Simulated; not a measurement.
SCF settings and convergence: Cu

Cu is taken as a measured crystal structure (space group Fm-3m), 1 atom in the cell. Source: COD entry 9012043; it may be a high-temperature, high-pressure or metastable form.

```
Cu
1.0
     0.00000    1.80750    1.80750
     1.80750    0.00000    1.80750
     1.80750    1.80750    0.00000
Cu
1
Cartesian
  0.0000 0.0000 0.0000
```

Atoms are numbered from 1 in the order listed.

Level of theory: DFT, PBEsol, PAW, plane waves, scalar-relativistic in a development build ahead of 0.2.0.

```json
{
 "Plane-wave cutoff": "420 eV",
 "k-point mesh": "13×13×13 (Γ-centred)",
 "Occupations": "Gaussian smearing, 0.1 eV",
 "Spin": "off"
}
```

The starting density is a sum of atomic densities corrected by a trained network, so it is already close to self-consistency.

Launched as:
```sh
dft run input.yaml --threads 2 --pin off --max-ram 5120MiB --backend cpu --events-out ev --progress --plain --runs-dir out
```

Machine: 2 threads of Intel(R) Xeon(R) Platinum 8375C CPU @ 2.90GHz (Ice Lake), with other jobs on the host.

Each row changes the named settings. The search for lower states is off throughout, and rows that name a mixer don't switch to direct minimisation unless they say so. “A, then B” is a new run with the settings A changed by B. Counts include iterations that the program adds to test a close or to solve more bands, and some failed runs stop two short of their limit.

| settings | iteration limit | outcome | wall time (s) | result against the default run |
| --- | --- | --- | --- | --- |
| default SCF settings | default | converged in 6 iterations | 0.87 | reference |
| linear mixing, β 1.0, Kerker | 100 | not converged after 100 iterations | 8.6 | cycles |
| linear mixing, β 1.0, Kerker, then a switch to direct minimisation allowed after 20 iterations, with a limit of 100 | 100 | converged in 28 iterations | 5.7 | the same free energy |
| linear mixing, β 1.0, Kerker, then preconditioner removed | 100 | not converged after 100 iterations | 13 | cycles |
| linear mixing, β 1.0, Kerker, then mixing history raised to 8 | 100 | converged in 8 iterations | 0.99 | the same free energy |
| linear mixing, β 1.0, Kerker, then β lowered to 0.25 | 100 | converged in 22 iterations | 1.7 | the same free energy |
| linear mixing, β 0.9, no preconditioner | 100 | not converged after 100 iterations | 13 | cycles |
| linear mixing, β 0.9, no preconditioner, then mixing history raised to 8 | 100 | converged in 6 iterations | 1 | the same free energy |
| linear mixing, β 0.9, no preconditioner, then a switch to direct minimisation allowed after 20 iterations, with a limit of 100 | 100 | converged in 27 iterations | 6.7 | the same free energy |
| linear mixing, β 0.9, no preconditioner, then Kerker preconditioner added | 100 | not converged after 100 iterations | 9.3 | cycles |
| linear mixing, β 0.9, no preconditioner, then β lowered to 0.225 | 100 | converged in 16 iterations | 1.7 | the same free energy |
| tetrahedron occupations | 100 | converged in 5 iterations | 0.99 | free energy shifted by +2.4 meV/atom, zero-width estimate shifted by +1.5 meV/atom |
| cold smearing, width 0.5 eV | 100 | converged in 5 iterations | 1.1 | free energy shifted by +1.2 meV/atom, zero-width estimate shifted by -2.6 meV/atom |
| linear mixing, β 0.4, Kerker | 100 | converged in 14 iterations | 1.5 | the same free energy |
| iteration limit 5 | 5 | converged in 5 iterations | 1.4 | the same free energy |
| Broyden, β 0.7, preconditioner LDOS | 100 | converged in 6 iterations | 1.5 | the same free energy |
| one k-point (Gamma), no switch to direct minimisation | 100 | converged in 8 iterations | 0.85 | free energy shifted by -9774 meV/atom, pressure -84.5 GPa against -6.6 |
| fixed occupations | 100 | input refused | 0.21 | inconsistent input (scf.occupations.method, magnetization): a σ = 0 step fill (method: fixed, [...] |
| fixed occupations, then Fermi–Dirac smearing of 0.1 eV | 100 | converged in 6 iterations | 1 | free energy shifted by -4.2 meV/atom, zero-width estimate shifted by -0.4 meV/atom |
| Anderson, β 0.5, history 12, no preconditioner | 100 | converged in 6 iterations | 1.1 | the same free energy |

With the default settings (MSR1 mixing, preconditioner none) the run converges, with no gap on the k-mesh. At the default threshold and band count the same state takes 5 iterations at best (“iteration limit 5”) and 28 at worst (“linear mixing, β 1.0, Kerker, then a switch to direct minimisation allowed after 20 iterations, with a limit of 100”). 5 of 20 runs gave no result.
